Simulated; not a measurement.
CrBr2:

```xyz
3
Lattice="3.7447 -1.8311 0.0000 3.7447 1.8311 0.0000 -0.7268 0.0000 6.4659" Properties=species:S:1:pos:R:3 pbc="T T T"
Br    2.0956    0.0000    4.9579
Br    4.6669    0.0000    1.5080
Cr    0.0000    0.0000    0.0000
```

The cell is a database's computed one.

* Program: an electronic-structure code
* Task: relaxation of cell and atoms
* Functional: RPBE
* Dispersion: D4
* Potentials or basis: built-in PAW
* Cutoff: 420 eV (not typed: the program's choice for these potentials)
* k mesh: 8 × 8 × 4
* Occupations: fermi-dirac, width 0.05 eV
* Spin: collinear spin, ferromagnetic start
* Starting moments: [0.0, 0.0, 3.0] μB

At the start: volume 29.56 Å³/atom.

Problem. Where does the relaxation end?

Solution. It ends after 16 steps and the volume is 27.24 Å³/atom (-7.9 %); space group C2/m (No. 12, to 0.05 Å); moment 4.00 μB per cell.

The path:
| step | energy change (eV) | largest force (eV/Å) | volume (Å³) |
| --- | --- | --- | --- |
| 1 | 0.0000 | 0.4891 | 88.67 |
| 2 | -0.0239 | 0.1286 | 88.74 |
| 3 | -0.0349 | 0.1031 | 87.20 |
| 4 | -0.0385 | 0.3939 | 81.62 |
| 5 | -0.0494 | 0.1437 | 83.31 |
| 6 | -0.0503 | 0.1373 | 82.79 |
| 7 | -0.0515 | 0.1191 | 82.19 |
| 8 | -0.0539 | 0.0935 | 81.84 |
| 9 | -0.0542 | 0.0735 | 82.05 |
| 10 | -0.0547 | 0.0758 | 81.99 |
| 11 | -0.0555 | 0.0441 | 82.12 |
| 12 | -0.0561 | 0.0168 | 82.02 |
| 13 | -0.0562 | 0.0234 | 81.88 |
| 14 | -0.0563 | 0.0040 | 81.58 |
| 15 | -0.0563 | 0.0017 | 81.71 |
| 16 | -0.0553 | 0.0021 | 81.71 |

Final structure:
```yaml
crystal:
  lattice:
    - [3.60097, -1.81244, -0.03308]
    - [3.60097, 1.81244, -0.03308]
    - [-0.75608, 0.00000, 6.26643]
  atoms:
    - { symbol: Br, position: [0.36564, 0.36564, 0.74543] }
    - { symbol: Br, position: [0.63436, 0.63436, 0.25457] }
    - { symbol: Cr, position: [0.00000, 0.00000, 0.00000] }
```

Caveat: the plane-wave basis is chosen anew once the cell has moved, so the energies of steps on either side of that aren't comparable; the PAW data sets come from PBE, with cores solved anew for the run's functional, which leaves a small shift of forces and pressure.

Time and hardware: the RPBE+D4 cell relaxation behind this (3 atoms in its input) took 2.3 min on 2 threads of Arm Neoverse V2, with a peak memory of 0.51 GiB. Launch command: `dft run input.yaml --threads 2 --pin off --max-ram 5632MiB --backend cpu --events-out ev --progress --plain --runs-dir out`. The host was shared with other jobs. The program was a development build.
